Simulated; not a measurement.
# SrC2: pressure coefficient of the gap from its deformation potential

Method: DFT r2SCAN, scalar-relativistic, plane waves, PAW. Cutoff 500 eV, mesh 10×10×10 in the first runs.

The relaxed cell is I4/mmm with a = 4.101 Å, c = 6.806 Å. An equation of state gives B0 = 50.8 GPa at V0 = 19.076 Å³/atom, and gaps on the k mesh of 1.899 eV at 18.503 Å³/atom, 2.004 eV at 19.075 Å³/atom, 2.101 eV at 19.648 Å³/atom.

Question: Predict dE_g/dP at zero pressure, and compare with cells relaxed under pressure.

Answer: A parabola in ln V through the three points has the slope a = dE_g/d ln V = 3.37 eV at V0. Since dP = −B d ln V, dE_g/dP = −a/B = -66.3 meV/GPa. Separate runs under pressure gave gaps (over the zone) of 2.072 eV at -1.00 GPa, 2.003 eV at 0.00 GPa, 1.939 eV at 1.00 GPa, a slope of -66.5 meV/GPa at zero. The two routes agree within 0.2 meV/GPa. Compression narrows this gap. Pressure coefficients of semilocal functionals are as a rule better than their gaps.

Timing: 21 of the runs behind this (inputs of 3 atoms) took 11 to 79 s of wall time each (median 42 s), on one thread of Intel Xeon Platinum 8488C (Sapphire Rapids), where recorded. Some hosts were shared, and the program was a development build.
